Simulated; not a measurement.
Runs of the program on SnSe. The cell holds a slab with vacuum, 4 atoms: a = 4.285 Å, b = 4.285 Å, c = 10.991 Å, α = 90.00°, β = 90.00°, γ = 90.00°.

```tsv
task	level	cutoff (eV)	V0 of scaled cells (Å³/atom)	B0 (GPa)	largest force (eV/Å)
band structure	PBEsol	239	-	-	(b)
equation of state	r2SCAN	-	50.47	28	-
band structure	r2SCAN	239	-	-	0.02
equation of state	LDA	-	47.91	30	-
band structure	LDA	239	-	-	(a)
```

Alike in all rows: potentials or basis all-electron LAPW, scalar-relativistic; no spin polarisation; cell as given; k mesh 6 × 6 × 3; smearing fermi-dirac 0.05 eV; basis error allowed 0.002 eV/atom.

**Question.** Estimate the missing entries.

**Answer.** (a) 0.24; (b) 0.11.

Caveats: the cell was scaled at fixed shape and fractional positions, which overstates the stiffness of a crystal with free parameters, most of all of layers and chains (some runs).

Time and hardware: 5 timed runs behind this (inputs of 4 atoms) took 54 s to 3 min of wall time each (median 61 s), on 2 threads of Arm Neoverse V2. The hosts were shared with other jobs. The program was a development build.
